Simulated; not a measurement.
Deforming LaMg

```
La Mg
1.0
     3.96500    0.00000    0.00000
     0.00000    3.96500    0.00000
     0.00000    0.00000    3.96500
La Mg
1 1
Direct
  0.50000 0.50000 0.50000
  0.00000 0.00000 0.00000
```

Atom numbers follow the list: La1, Mg2.

The cell is COD entry 9008820, as deposited and not checked against the literature; nothing was relaxed.

No spin–orbit coupling, which matters for the heavy atoms here.

Level of theory: DFT, PBE, all-electron LAPW, scalar-relativistic.

Settings: a Γ-centred 10×10×10 k mesh, Fermi–Dirac smearing of 0.08 eV, basis error target 0.25 meV/atom, no spin polarisation.

The unchanged cell is at 0.07 GPa.

In a metal, stresses and small energies carry noise from the k mesh.

x, y and z are the Cartesian axes of the cell as listed; fractional coordinates follow a strain, and an engineering shear is twice the off-diagonal strain component.

One change gave: energy change +4 meV/atom; stress change (xx, yy, zz, yz, xz, xy) -0.36, -0.36, 0.75, 0.00, 0.00, 0.00 GPa, compression positive. Which change was it?
A. z strained by -4 % at fixed volume
B. atom 2 (Mg) moved by (0.0173, 0.0173, 0.0173) Å
C. z strained by -1.5 % at fixed volume

A. For z strained by -1.5 % at fixed volume: energy change under 1 meV/atom; stress change (xx, yy, zz, yz, xz, xy) -0.14, -0.14, 0.28, 0.00, 0.00, 0.00 GPa, compression positive. For atom 2 (Mg) moved by (0.0173, 0.0173, 0.0173) Å: energy change under 1 meV/atom; stress change (xx, yy, zz, yz, xz, xy) 0.01, 0.01, 0.01, 0.01, 0.01, 0.01 GPa, compression positive; change of the force on Mg2 (-0.050, -0.050, -0.050) eV/Å.

What force constant does this one finite step give for Mg2 along its displacement (all its periodic images move with it)?

k = −ΔF·u/|u|² = 2.87 eV/Å², so the force pulls the atom back.

Time and hardware: 4 timed runs behind this (inputs of 2 atoms) needed 7.4 to 16 s of wall time each, on one thread of AMD EPYC 7B13 (Zen 3) or AMD EPYC 9R45 (Zen 5). Launch command: `dft run input.yaml --threads 1 --pin off --max-ram 2048MiB --backend cpu --events-out ev --progress --plain --runs-dir out`. The hosts were shared with other jobs. The program was a development build.
